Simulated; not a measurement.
Method: DFT PBE, scalar-relativistic, plane waves, PAW. Settings: cutoff 420 eV, Γ-centred meshes spaced at most about 0.3 Å⁻¹, and about 0.25 Å⁻¹ or finer for metals (2π included), Gaussian smearing. No spin polarisation.

All energies are static (0 K, no zero-point motion).

Two forms of LiTi2O4 were relaxed alike.

A.

```cif
data_structure
_symmetry_space_group_name_H-M 'P6/mmm'
_symmetry_Int_Tables_number 191
_cell_length_a 6.2790
_cell_length_b 6.2790
_cell_length_c 3.4420
_cell_angle_alpha 90.000
_cell_angle_beta 90.000
_cell_angle_gamma 120.000
_cell_volume 117.52
loop_
_atom_site_label
_atom_site_type_symbol
_atom_site_symmetry_multiplicity
_atom_site_Wyckoff_symbol
_atom_site_fract_x
_atom_site_fract_y
_atom_site_fract_z
_atom_site_occupancy
Li1 Li 1 a 0.00000 0.00000 0.00000 1
Ti1 Ti 2 d 0.33333 0.66667 0.50000 1
O1 O 3 g 0.50000 0.00000 0.50000 1
O2 O 1 b 0.00000 0.00000 0.50000 1
```

B.

```cif
data_structure
_symmetry_space_group_name_H-M 'P4/mmm'
_symmetry_Int_Tables_number 123
_cell_length_a 7.2200
_cell_length_b 7.2200
_cell_length_c 2.8405
_cell_angle_alpha 90.000
_cell_angle_beta 90.000
_cell_angle_gamma 90.000
_cell_volume 148.07
loop_
_atom_site_label
_atom_site_type_symbol
_atom_site_symmetry_multiplicity
_atom_site_Wyckoff_symbol
_atom_site_fract_x
_atom_site_fract_y
_atom_site_fract_z
_atom_site_occupancy
Li1 Li 1 c 0.50000 0.50000 0.00000 1
Ti1 Ti 2 f 0.00000 0.50000 0.00000 1
O1 O 4 m 0.67169 0.00000 0.50000 1
```

Task: Which would you expect to be lower, and how large is the difference?

Result: A is lower, by 221 meV/atom. A has space group P6/mmm (No. 191), 16.8 Å³/atom and no gap on its mesh; B has space group P4/mmm (No. 123), 21.2 Å³/atom and no gap. Counting O atoms around Li and Ti (those within 1.25 times the shortest such distance or 1.15 times the sum of covalent radii; the shortest distance is added where it is long for a bond), A has Li 2, Ti 3 and B has Li 16 from 4.1 Å, Ti 4. The denser one is the lower, and pressure would at first widen the difference. Both come from invented guesses. The lowest form computed isn't among them: it has the spinel type, space group Fd-3m (No. 227), 10.7 Å³/atom, is reached from a Materials Project cell and lies 1.01 eV/atom below the best shown.

In such compounds of Ti a zero gap at this level may well be an artefact, since no Hubbard U is applied. In P6/mmm, P4/mmm an odd number of electrons in the primitive cell allows no gap without spin; a larger cell or a magnetic state could open one. Cells relaxed within their symmetry can be saddle points. Some candidate types were left out of the draw beforehand, so a known form may be missing.
